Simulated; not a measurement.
# Several inputs for Li3H4Rh

Cell: a Materials Project structure (computed, not necessarily an observed phase), taken as it stands.

Space group Cmcm (No. 63); a = 3.7343, b = 8.8718, c = 8.7666 Å.

| site | Wyckoff | site symmetry | x | y | z |
| --- | --- | --- | --- | --- | --- |
| Li1 | 8f | m.. | 0.5000 | 0.3380 | 0.4296 |
| Li5 | 4c | m2m | 0.5000 | 0.0121 | 0.2500 |
| H7 | 8f | m.. | 0.5000 | 0.5648 | 0.1228 |
| H11 | 8f | m.. | 0.5000 | 0.8330 | 0.3870 |
| Rh | 4c | m2m | 0.5000 | 0.7032 | 0.2500 |

One atom of each set is listed; the run and its k-mesh use a cell of 16 atoms with edges of 4.81, 4.81, 8.77 Å.

Reference run. Computed with an electronic-structure code: DFT, PBE, plane waves and PAW, scalar-relativistic, 420 eV cutoff, Γ-centred 9×9×4 k-points, Fermi–Dirac smearing 0.05 eV.

It gives V_zz (10²¹ V/m²) Rh 15.05 (η 0.06), H7 1.06 (η 0.19), Li5 -0.17 (η 1.00), among others. Each of these runs changes the input as listed (caps on SCF iterations aside):

A. basis.ecutwfc: not typed → 18.4 Ry; total_charge: not typed → 1
B. scf.convergence.dr2_threshold: not typed → 1e-09

(1) Which of these changes matter for the gradients?

Answers

(1) 

```tsv
run	Rh V_zz (η)	H7 V_zz (η)	Li5 V_zz (η)	largest change of a gradient tensor, all atoms	note
A	31.0 (0.08)	1.11 (0.14)	0.10 (0.84)	15.96	converged; cutoff below the recommended one; cell charge +1 on a uniform background; no gap left; on Li5 the largest value lies along another axis; odd number of electrons without spin polarisation
B	15.05 (0.06)	1.06 (0.19)	-0.17 (1.00)	0.00	converged
```

Run A moves them most, on Rh (V_zz from 15.05 to 31.0).

Run A changes basis.ecutwfc, total_charge together, so the table can't tell their shares apart.

On the reference run: Without spin–orbit coupling (the program notes it for Rh) the gradients can shift by some per cent, and by up to a factor of two, as the program warns. With these PAW files V_zz is typically within 2 to 3 % of all-electron values, but misses above 10 % occur on Li, Rh. With a gap of 0.6 eV on this mesh, small gradients can still move by 0.1 × 10²¹ V/m² or more as the k-mesh gets denser.

Time and hardware: 3 timed runs behind this (inputs of 16 atoms) needed 16 to 31 s of wall time each, on one thread of Arm Neoverse V2. Launch command: `dft run input.yaml --threads 1 --pin off --max-ram 2560MiB --backend cpu --events-out ev --progress --plain --runs-dir out`. The hosts were shared, and the program was a development build.
